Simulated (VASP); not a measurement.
# AgI (F-43m) in VASP: further runs, part 2 of 2

VASP 6.6.1. The steps go on from the part before.

### Step 3. Single point, LDA

INCAR

```
ALGO = Normal
EDIFF = 1E-6
ENCUT = 520
GGA = CA
ISIF = 2
ISMEAR = 0
LASPH = True
LCHARG = True
LELF = True
LREAL = False
LVHAR = True
LWAVE = False
NBANDS = 16
NELM = 60
PREC = Accurate
SIGMA = 0.01
```

KPOINTS

```
k-points
0
Gamma
  12 12 12
```

POSCAR

```
AgI
1.0
    0.0000000000      3.1714841931      3.1714841931
    3.1714841931      0.0000000000      3.1714841931
    3.1714841931      3.1714841931      0.0000000000
Ag I
1 1
Direct
    0.0000000000      0.0000000000      0.0000000000
    0.2500000000      0.2500000000      0.2500000000
```

Potentials or basis: VASP PAW LDA potentials, release 64 (Ag, I).

On the command line:

```sh
> cat potpaw_LDA.64/Ag/POTCAR potpaw_LDA.64/I/POTCAR > POTCAR
> mpirun -np 1 vasp_std > vasp.out
```

OUTCAR:

```text
EDIFF = 1E-6
   ENCUT = 520
   GGA = CA
   ISIF = 2
   ISMEAR = 0
   LASPH = True
   LREAL = False
   NELM = 60
   PREC = Accurate

 ion  position               nearest neighbor table
   1  0.000  0.000  0.000-   2 2.75   2 2.75   2 2.75   2 2.75
   2  0.250  0.250  0.250-   1 2.75   1 2.75   1 2.75   1 2.75

  LATTYP: Found a face centered cubic cell.
 ALAT       =     6.3429683862

  Lattice vectors:

 A1 = (   0.0000000000,   3.1714841931,   3.1714841931)
 A2 = (   3.1714841931,   0.0000000000,   3.1714841931)
 A3 = (   3.1714841931,   3.1714841931,   0.0000000000)

Analysis of symmetry for initial positions (statically):
=====================================================================
 Subroutine PRICEL returns:
 Original cell was already a primitive cell.

 Routine SETGRP: Setting up the symmetry group for a
 face centered cubic supercell.

 Subroutine GETGRP returns: Found 24 space group operations
 (whereof 24 operations were pure point group operations)
 out of a pool of 48 trial point group operations.

The static configuration has the point symmetry T_d .

Analysis of symmetry for dynamics (positions and initial velocities):
=====================================================================
 Subroutine PRICEL returns:
 Original cell was already a primitive cell.

 Routine SETGRP: Setting up the symmetry group for a
 face centered cubic supercell.

 Subroutine GETGRP returns: Found 24 space group operations
 (whereof 24 operations were pure point group operations)
 out of a pool of 48 trial point group operations.

The dynamic configuration has the point symmetry T_d .

 Subroutine INISYM returns: Found 24 space group operations
 (whereof 24 operations are pure point group operations),
 and found     1 'primitive' translations

[... 109 lines left out ...]
   ISMEAR =     0;   SIGMA  =   0.01  broadening in eV -4-tet -1-fermi 0-gaus
   EFERMI_NEDOS =   21; number of points for ismear=-14 and -15
   IALGO  =     38    algorithm
   IMIX   =      4    mixing-type and parameters
     AMIX     =   0.40;   BMIX     =  1.00
     AMIX_MAG =   1.60;   BMIX_MAG =  1.00
  volume/ion in A,a.u.               =      31.90       215.27
  Fermi-wavevector in a.u.,A,eV,Ry     =   1.073725  2.029046 15.685962  1.152886
  Thomas-Fermi vector in A             =   2.209533
   LORBIT       =      0    0 simple, 1 ext, 2 COOP (PROOUT), +10 PAW based schemes
   GGA     = CA    functional components
   LHFCALC =     F    Hartree Fock is set to
   AEXX    =    0.0000 exact exchange contribution
   IVDW    =     0    specifies the selected vdW correction
   LEPSILON=     F    determine dielectric tensor
   LRPA    =     F    only Hartree local field effects (RPA)
 non-spin polarized calculation
 Gauss-broadening in eV      SIGMA  =   0.01
  energy-cutoff  :      520.00
  volume of cell :       63.80
 maximum number of plane-waves:      1759
 NGX is ok and might be reduce to    36
   NGX = 17   NGY = 17   NGZ = 17

 number of electron      18.0000002 magnetization

 Free energy of the ion-electron system (eV)
  ---------------------------------------------------
  ext. energy  EPLUGINS =         0.00000000
  ---------------------------------------------------
  free energy    TOTEN  =        -6.12356934 eV

  energy without entropy =       -6.12356934  energy(sigma->0) =       -6.12356934

 E-fermi :   3.8395     XC(G=0):  -9.1722

 val. band max:        3.7430615241   @ k =   0.0000   0.0000   0.0000
 cond. band min:       4.8362036362   @ k =   0.0000   0.0000   0.0000
 fundamental gap:      1.0931421121
 Fermi energy:         3.8394848146

 k-point     1 :       0.0000    0.0000    0.0000
  band No.  band energies     occupation
      1      -9.5314      2.00000
      2      -0.9675      2.00000
      3      -0.9675      2.00000
      4      -0.9675      2.00000
      5       0.2867      2.00000
      6       0.2867      2.00000
[... 433 lines left out ...]
      3      -0.7554      2.00000
      4      -0.7128      2.00000
      5       0.2810      2.00000
      6       0.3009      2.00000
[... 8 lines left out ...]
     15      13.8579      0.00000
     16      14.3559      0.00000

 [... further k-points ...]

------------------------ aborting loop because EDIFF is reached ----------------------------------------

  FORCE on cell =-STRESS in cart. coord.  units (eV):
  Direction    XX          YY          ZZ          XY          YZ          ZX
  --------------------------------------------------------------------------------------
  -------------------------------------------------------------------------------------
  Total        0.0404378      0.0404378      0.0404378      0.0000000      0.0000000      0.0000000
  in kB        1.0155013      1.0155013      1.0155013      0.0000000      0.0000000      0.0000000
  external PRESSURE =       1.0155013 kB  Pullay stress =       0.0000000 kB

 VOLUME and BASIS-vectors are now :
 -----------------------------------------------------------------------------
  energy-cutoff  :      520.00
  volume of cell :       63.80
      direct lattice vectors                 reciprocal lattice vectors
     0.000000000  3.171484193  3.171484193    -0.157654893  0.157654893  0.157654893
     3.171484193  0.000000000  3.171484193     0.157654893 -0.157654893  0.157654893
     3.171484193  3.171484193  0.000000000     0.157654893  0.157654893 -0.157654893

 POSITION                                       TOTAL-FORCE (eV/Angst)
 -----------------------------------------------------------------------------------
      0.00000      0.00000      0.00000        -0.000000     -0.000000     -0.000000
      1.58574      1.58574      1.58574         0.000000      0.000000      0.000000
 -----------------------------------------------------------------------------------
    total drift:                               -0.000000     -0.000000     -0.000000

  FREE ENERGIE OF THE ION-ELECTRON SYSTEM (eV)
  ---------------------------------------------------
  free  energy   TOTEN  =        -6.1235693409 eV

  energy  without entropy=       -6.1235693409  energy(sigma->0) =       -6.12356934
```

stdout:

```text
POSCAR found type information on POSCAR AgI
 POSCAR found :  2 types and       2 ions
 scaLAPACK will be used
 LDA part: xc-table for (Slater(with rela. corr.)+CA(PZ))
 , standard interpolation
 POSCAR, INCAR and KPOINTS ok, starting setup
 FFT: planning ... GRIDC
 FFT: planning ... GRID_SOFT
 FFT: planning ... GRID
 WAVECAR not read
 entering main loop
```

It took 2.5 min on 1 thread of AMD EPYC 7R13, shared host; peak memory 0.19 GiB.

Results:

```yaml
Free_energy: -6.1236 eV
Pressure: 0.1 GPa
Band_gap_on_the_k_mesh: 1.09 eV
```

Caveat: spin-orbit coupling is left out, which moves the levels of the heavy elements. A k mesh can miss the band edges.

### Step 4. Relaxation of cell and atoms, LDA

This run uses another cell than the first one, of 33.90 Å³/atom.

INCAR

```
SYSTEM = AgI
PREC     = Accurate       ! precision mode
ENCUT    = 600            ! plane-wave cutoff, eV
EDIFF    = 1E-6           ! SCF threshold, eV
ISMEAR   = 0              ! smearing method
SIGMA    = 0.02           ! smearing width, eV
LREAL    = .False.        ! projectors in reciprocal space
LASPH    = .True.         ! aspherical terms in the spheres
NELM     = 100            ! most SCF steps
ALGO     = Normal         ! electronic algorithm
ISIF     = 3              ! what is computed and relaxed
LWAVE    = .False.        ! write WAVECAR
LCHARG   = .False.        ! write CHGCAR
GGA      = CA             ! functional
IBRION   = 2              ! ionic algorithm
NSW      = 100            ! ionic steps
EDIFFG   = -0.005         ! ionic threshold
```

KPOINTS

```
regular mesh
0
Gamma
  8 8 8
  0 0 0
```

POSCAR

```
AgI
1.0
    0.0000000000      3.2365000000      3.2365000000
    3.2365000000      0.0000000000      3.2365000000
    3.2365000000      3.2365000000      0.0000000000
Ag I
1 1
Direct
    0.0000000000      0.0000000000      0.0000000000
    0.2500000000      0.2500000000      0.2500000000
```

On the command line:

```sh
> cat potpaw_LDA.64/Ag/POTCAR potpaw_LDA.64/I/POTCAR > POTCAR
> mpirun -np 1 vasp_std > vasp.out
```

Run time: 4.2 min. Hardware: 1 thread of AMD EPYC 7R13, shared host; peak memory 0.19 GiB.

It converged, with:

| Property | Result |
| --- | --- |
| Free energy | -6.1238 eV |
| Relaxed volume | 31.97 Å³/atom |
| Relaxed cell | a = 4.489 Å, b = 4.489 Å, c = 4.489 Å, α = 60.00°, β = 60.00°, γ = 60.00° |
| Space group after relaxing (to 0.1 Å) | F-43m (No. 216) |
| Energy gained by relaxing | 13.2 meV/atom |
| Ionic steps | 14 |
| Pressure after relaxing | 0.0 GPa |
| Band gap on the k mesh | 1.09 eV |

The path:
```csv
step,energy change (eV),largest force (eV/Å),pressure (GPa),volume (Å³)
1,0.0000,0.0000,-2.07,67.80
2,-0.0262,0.0000,0.25,63.59
3,-0.0265,0.0000,0.09,63.96
4,-0.0264,0.0000,-0.09,64.11
5,-0.0264,0.0000,-0.10,64.10
6,-0.0264,0.0000,-0.09,64.08
7,-0.0264,0.0000,-0.08,64.08
8,-0.0264,0.0000,-0.08,64.08
9,-0.0264,0.0000,-0.08,64.08
10,-0.0264,0.0000,-0.09,64.08
11,-0.0264,0.0000,-0.07,64.07
12,-0.0264,0.0000,-0.06,64.05
13,-0.0265,0.0000,-0.05,64.01
14,-0.0265,0.0000,0.01,63.94
```

Final structure:
```xyz
2
Lattice="0.0000 3.1739 3.1739 3.1739 0.0000 3.1739 3.1739 3.1739 0.0000" Properties=species:S:1:pos:R:3 pbc="T T T"
Ag    0.0000    0.0000    0.0000
I     1.5869    1.5869    1.5869
```

Levels at points of the mesh, in eV from the valence-band top:
```
           k point  band 6  band 7  band 8  band 9  band 10  band 11  band 12  band 13
(0.00, 0.00, 0.00)   -3.44    0.00    0.00    0.00     1.09     5.51     5.51     5.51
(0.50, 0.00, 0.00)   -3.41   -3.27   -0.84   -0.84     2.53     6.03     6.03     7.07
(0.50, 0.50, 0.00)   -3.31   -2.93   -2.05   -2.05     3.23     3.67     8.51     9.72
```

Caveat: spin-orbit coupling is left out, which moves the levels of the heavy elements.

### Step 5. Relaxation of cell and atoms, LDA

INCAR

```
ALGO = Normal ; EDIFF = 1E-7
EDIFFG = -0.001 ; ENCUT = 600
IBRION = 2 ; ISIF = 3
ISMEAR = 0 ; LASPH = T
LCHARG = F ; LREAL = F
LWAVE = F ; NELM = 60
NSW = 80 ; PREC = Accurate
SIGMA = 0.01
```

KPOINTS

```
k-points
0
Gamma
  12 12 12
```

POSCAR

```
AgI
1.0
    0.0000000000      3.1714841931      3.1714841931
    3.1714841931      0.0000000000      3.1714841931
    3.1714841931      3.1714841931      0.0000000000
Ag I
1 1
Direct
    0.0000000000      0.0000000000      0.0000000000
    0.2500000000      0.2500000000      0.2500000000
```

On the command line:

```sh
> cat potpaw_LDA.64/Ag/POTCAR potpaw_LDA.64/I/POTCAR > POTCAR
> mpirun -np 1 vasp_std > vasp.out
```

It took 5.5 min on 1 thread of AMD EPYC 7R13, shared host; peak memory 0.2 GiB.

It converged, with:

```yaml
Free_energy: -6.1234 eV
Relaxed_volume: 31.97 Å³/atom
Relaxed_cell: a = 4.489 Å, b = 4.489 Å, c = 4.489 Å, α = 60.00°, β = 60.00°, γ = 60.00°
Space_group_after_relaxing_to_0.1_Å: F-43m (No. 216)
Energy_gained_by_relaxing: 0.0 meV/atom
Ionic_steps: 7
Pressure_after_relaxing: 0.0 GPa
Band_gap_on_the_k_mesh: 1.09 eV
```

Final structure:
```
Ag I
1.0
     0.00000    3.17388    3.17388
     3.17388    0.00000    3.17388
     3.17388    3.17388    0.00000
Ag I
1 1
Direct
  0.00000 0.00000 0.00000
  0.25000 0.25000 0.25000
```

Levels at points of the mesh, in eV from the valence-band top:
```tsv
k point	band 7	band 8	band 9	band 10	band 11	band 12
(0.00, 0.00, 0.00)	0.00	0.00	0.00	1.09	5.51	5.51
(0.50, 0.00, 0.00)	-3.27	-0.84	-0.84	2.53	6.03	6.03
(0.50, 0.50, 0.00)	-2.93	-2.05	-2.05	3.23	3.67	8.51
```

Caveat: spin-orbit coupling is left out, which moves the levels of the heavy elements. A k mesh can miss the band edges.

### Step 6. Overview

| task | cell | k mesh | cutoff (eV) | smearing | gap on the mesh (eV) | pressure (GPa) | relaxed volume (Å³/atom) |
| --- | --- | --- | --- | --- | --- | --- | --- |
| single point | a = 4.486 Å, angles 60.0°, 2 atoms | 8 × 8 × 8 | 520 | gaussian 0.02 eV | 1.09 | 0.1 | - |
| single point | a = 4.485 Å, angles 60.0°, 2 atoms | 12 × 12 × 12 | 520 | gaussian 0.01 eV | 1.09 | 0.1 | - |
| relaxation of cell and atoms | relaxed from a = 4.577 Å, angles 60.0°, 2 atoms | 8 × 8 × 8 | 600 | gaussian 0.02 eV | 1.09 | 0.0 | 31.97 |
| relaxation of cell and atoms | relaxed from a = 4.485 Å, angles 60.0°, 2 atoms | 12 × 12 × 12 | 600 | gaussian 0.01 eV | 1.09 | 0.0 | 31.97 |

Alike in all rows: level LDA; potentials or basis VASP PAW LDA potentials, release 64 (Ag, I); no spin polarisation.

Caveats: spin-orbit coupling is left out, which moves the levels of the heavy elements.

Total energies depend on the potentials used, so only differences within one code and one set of settings carry meaning.
